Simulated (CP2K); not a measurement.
# BaH2 in CP2K: the effect of functional

BaH2:

```
Ba H
1.0
     4.46203    0.00000    0.00000
    -2.23101    3.86423    0.00000
     0.00000    0.00000    6.05529
Ba H
2 4
Direct
  0.33333 0.66667 0.25000
  0.66667 0.33333 0.75000
  0.00000 0.00000 0.00000
  0.00000 0.00000 0.50000
  0.66667 0.33333 0.25000
  0.33333 0.66667 0.75000
```

The cell comes from a database or a generator and needn't be the stable form of this composition.

Alike in all runs:

```yaml
Program: CP2K 2026.2
Task: band structure
Potentials_or_basis: POTENTIAL_UZH Ba GTH-PBE-q10, H GTH-PBE-q1; DZVP-MOLOPT-PBE-GTH basis
Density_cutoff: 10885 eV
k_mesh: 7 × 7 × 5
Occupations: fermi-dirac, width 0.05 eV
Spin: no spin polarisation
```

| functional | pressure (GPa) |
| --- | --- |
| LDA | ? |
| PBEsol | -1.4 |
| HLE17 | -3.6 |

Question: What does the run with functional LDA give?

Answer: Pressure -2.4 GPa.

Caveats: the potentials were made for another functional, which shifts forces and pressure; the basis of atomic orbitals isn't converged, which shifts pressures, moduli and gaps; the potentials were made for a functional far from this one (some runs).

Wall time of the runs with 6 atoms in the input: LDA band structure, 15 s; PBEsol band structure, 16 s; HLE17 band structure, 35 s. They ran on 4 MPI ranks of Arm Neoverse V1. Launch command: `OMP_NUM_THREADS=1 mpirun -n 4 cp2k.psmp -i bah2_bands.inp -o bah2_bands.out`. Each time covers all that its run computed. The hosts were shared with other jobs.
